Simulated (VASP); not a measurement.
LaGa2:

```
CELL_PARAMETERS angstrom
4.32000 0.00000 0.00000
-2.16000 3.74123 0.00000
0.00000 0.00000 4.41600
ATOMIC_POSITIONS crystal
La 0.00000 0.00000 0.00000
Ga 0.33333 0.66667 0.50000
Ga 0.66667 0.33333 0.50000
```

Base run:

| Property | Result |
| --- | --- |
| Program | VASP 6.6.1 |
| Functional | BLYP |
| Potentials or basis | VASP PAW PBE potentials, release 64 (La, Ga_d) |
| Cutoff | 520 eV |
| k mesh | 7 × 7 × 6 |
| Occupations | fermi-dirac, width 0.1 eV |
| Spin | no spin polarisation |

Its results: band gap on the k mesh none (metal or under the smearing width); pressure 4.5 GPa.

Task: The run is repeated on the same cell with these changes: functional from BLYP to LDA; potentials or basis from VASP PAW PBE potentials, release 64 (La, Ga_d) to VASP PAW LDA potentials, release 64 (La, Ga_d). What comes out?

Result: Band gap on the k mesh none (metal or under the smearing width); pressure -4.3 GPa.

Caveats: the PAW data sets were made with another functional, which shifts forces and pressure a little (some runs).

Wall-clock times with 3 atoms in the input: LDA single point, 56 s; BLYP single point, 2.3 min. They ran on one MPI rank of AMD EPYC 7R13 (Zen 3). Launch command: `mpirun -np 1 vasp_std > vasp.out`. The times give a sense of scale, and aren't a controlled comparison. The hosts were shared with other jobs.
